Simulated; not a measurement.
## AlRu: opening a crack plane

AlRu, Pm-3m, a = 2.976 Å. The structure is a COD entry; whether it is the stable form wasn't checked. The program: PBEsol, PAW, 420 eV, Γ-centred 20×20×7 mesh on 6 atoms, Gaussian smearing 0.15 eV; no spin polarisation. One cut on (100) per cell of 6 atoms is opened rigidly by x, between planes of Al and Ru that stand 1.49 Å apart; y is the energy per area (8.859 Å², 1 eV/Å² = 16.02 J/m²).

```
x (Å) y (J/m²)
 0.00     0.000
 0.50     1.122
 1.00     2.925
 2.00         ?
 3.00     5.983
 6.00     6.294
```

Problem. Fit the universal binding curve y = W[1 − (1 + x/l) e^(−x/l)] to the other rows, give the peak stress, and predict the missing value.

Solution. Least squares gives W = 6.31 J/m² and l = 0.642 Å. The stress dy/dx peaks at x = l with W/(e l) = 36.2 GPa, for rigid faces. At x = 2.00: x/l = 3.115, y = 5.158 J/m². The run gave 5.183 J/m², so the fit is 0.025 J/m² too low, within twice the rms miss on the fitted rows (0.021 J/m²).

Cost: 6 runs of about 6.2 core-minutes in all, on Intel Xeon Platinum 8259CL (Skylake/Cascade Lake) (shared hosts).

Separating AlRu costs most of its energy early: by 3.00 Å the curve has nearly reached its plateau, and the withheld point falls close to the fitted curve. This short range is what metallic and covalent bonding should give, since orbital overlap across the gap decays roughly exponentially and the electrons screen each new face. The cut severs the nearest-neighbour Al–Ru contacts, where Al s and p states mix with Ru d states; that hybridisation probably accounts for much of the large work of separation. The peak stress doesn't hang on the fitted form alone, because the average slope between the rows at 0.50 and 1.00 Å, which bracket the maximum, is almost the same. It is an ideal strength for a flawless plane, whereas a real crystal would usually yield or crack at far lower stress through dislocations and flaws. Because the cut leaves one Al face and one Ru face, W fixes only the sum of their surface energies, and it can't show whether (100) is the preferred cleavage plane.
